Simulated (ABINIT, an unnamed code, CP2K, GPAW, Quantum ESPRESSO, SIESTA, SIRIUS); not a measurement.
## The equilibrium volume of NbRu

```cif
data_structure
_symmetry_space_group_name_H-M 'Pm-3m'
_symmetry_Int_Tables_number 221
_cell_length_a 3.1840
_cell_length_b 3.1840
_cell_length_c 3.1840
_cell_angle_alpha 90.000
_cell_angle_beta 90.000
_cell_angle_gamma 90.000
_cell_volume 32.28
loop_
_atom_site_label
_atom_site_type_symbol
_atom_site_symmetry_multiplicity
_atom_site_Wyckoff_symbol
_atom_site_fract_x
_atom_site_fract_y
_atom_site_fract_z
_atom_site_occupancy
Ru1 Ru 1 b 0.50000 0.50000 0.50000 1
Nb1 Nb 1 a 0.00000 0.00000 0.00000 1
```

```tsv
rung	level	program and potentials	cutoff (eV)	k mesh	smearing	task	core time	chip	equilibrium volume (Å³/atom)	notes
GGA	PBEsol	unnamed code, all-electron LAPW, scalar-relativistic	-	8 × 8 × 8	fermi-dirac 0.05	equation of state	1.7 min	Arm Neoverse V2	15.48	-
GGA	PBEsol	Quantum ESPRESSO, GBRV 1.5 PBEsol	612	8 × 8 × 8	fermi-dirac 0.05	equation of state	-	Arm Neoverse V2	15.46	-
LDA	LDA	ABINIT, PseudoDojo NC SR LDA v0.4 stringent	1088	6 × 6 × 6	fermi-dirac 0.05	relaxation of cell and atoms	-	Arm Neoverse V2	(a)	-
GGA	PBEsol	GPAW, PAW data sets generated for this functional	600	8 × 8 × 8	fermi-dirac 0.05	equation of state	-	Arm Neoverse V1	15.44	-
LDA	LDA	CP2K, GTH_POTENTIALS Ru GTH-PADE-q16, Nb GTH-PADE-q13; TZVP-MOLOPT-PBE-GTH basis	-	8 × 8 × 8	fermi-dirac 0.026	equation of state	-	Intel Xeon 6975P-C Granite Rapids	15.29	atomic basis
GGA	PBEsol	SIESTA, files PseudoDojo sr-pbesol-0.4.1-standard, DZP (energy shift 0.003 Ry; two zetas on semicore shells)	-	6 × 6 × 6	fermi-dirac 0.05	relaxation of cell and atoms	-	Intel Xeon Platinum 8488C Sapphire Rapids	15.67	atomic basis
GGA	PBEsol	SIRIUS, PseudoDojo 0.4.1 PBEsol standard (scalar relativistic)	1152	8 × 8 × 8	fermi-dirac 0.05	equation of state	-	Arm Neoverse N1	(b)	-
LDA	LDA	SIESTA, files PseudoDojo sr-lda-0.4.1-standard, DZP (energy shift 0.003 Ry; two zetas on semicore shells)	-	8 × 8 × 8	fermi-dirac 0.05	equation of state	-	Arm Neoverse V2	15.37	atomic basis
GGA	PBEsol	SIESTA, files PseudoDojo sr-pbesol-0.4.1-standard, DZP (energy shift 0.003 Ry; two zetas on semicore shells)	-	8 × 8 × 8	fermi-dirac 0.05	equation of state	-	AMD EPYC 7R43 Zen 3	15.65	atomic basis
meta-GGA	r2SCAN	CP2K, POTENTIAL_UZH Ru GTH-SCAN-q16, Nb GTH-SCAN-q13; TZVP-MOLOPT-SCAN-GTH basis	-	8 × 8 × 8	fermi-dirac 0.05	equation of state	-	Arm Neoverse V2	16.18	atomic basis
```

Times are single runs on shared hosts, so they are rough; meshes, cutoffs and the tasks' sizes weigh on the time. All rows: no spin polarisation. Smearing widths are in eV. For a metal such meshes aren't converged. Meshes differ between rows, which moves values too. Meshes are those of the run's cell of 2 atoms unless a note names another. Relaxations start from the cell shown or near it and stop with a little pressure left. Runs on faulty files, with rough fits or with known faults for this quantity aren't shown. PBE isn't shown for this crystal. No row holds spin-orbit coupling.

Estimate the values left out from the other rows.

(a) 15.25 Å³/atom; (b) 15.50 Å³/atom.

The version of Quantum ESPRESSO was 7.5.
